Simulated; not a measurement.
A plane-wave DFT run (scalar-relativistic PAW potentials unless the input names others): input and command.

```yaml
crystal:
  lattice:
    - [3.1414322073, 0.0, 0.0]
    - [-1.5707161036, 2.7205600958, 0.0]
    - [0.0, 0.0, 12.5788196111]
  atoms:
    - { symbol: Mo, position: [0.3492496405, 0.6825829738, 0.25] }
    - { symbol: Mo, position: [0.6666666667, 0.3333333333, 0.75] }
    - { symbol: S, position: [0.3333333333, 0.6666666667, 0.6260538431] }
    - { symbol: S, position: [0.6666666667, 0.3333333333, 0.1260538431] }
    - { symbol: S, position: [0.3333333333, 0.6666666667, 0.8739461569] }
    - { symbol: S, position: [0.6666666667, 0.3333333333, 0.3739461569] }
basis:
  ecutwfc: "520 ev"
kpoints:
  mp_grid: { grid: [12, 12, 2] }
hamiltonian:
  xc: pbesol
scf:
  occupations: { method: gaussian, width: 0.05 }
  max_iter: 100
output:
  forces: true
  eigenvalues: true
  stress: true
```

```bash
dft run input.yaml --threads 1 --pin off --max-ram 2560MiB --backend cpu --events-out ev --progress --plain --runs-dir out
```

What is wrong with this input?

The program refuses it, because of a cutoff in the wrong unit (basis.ecutwfc: 420 → "520 ev"). With the sound run's settings it is accepted.

Abridged log:
```
Error: YAML parse error: error: line 14 column 12: unknown unit factor `ev` — a unit is read by its exact case: `eV` is a unit here, `ev` is not
  --> <input>:14:12
   |
12 |     - { symbol: S, position: [0.6666666667, 0.3333333333, 0.3739461569] }
13 | basis:
14 |   ecutwfc: "520 ev"
   |            ^ unknown unit factor `ev` — a unit is read by its exact case: `eV` is a unit here, `ev` is not
15 | kpoints:
16 |   mp_grid: { grid: [12, 12, 2] }
   |
```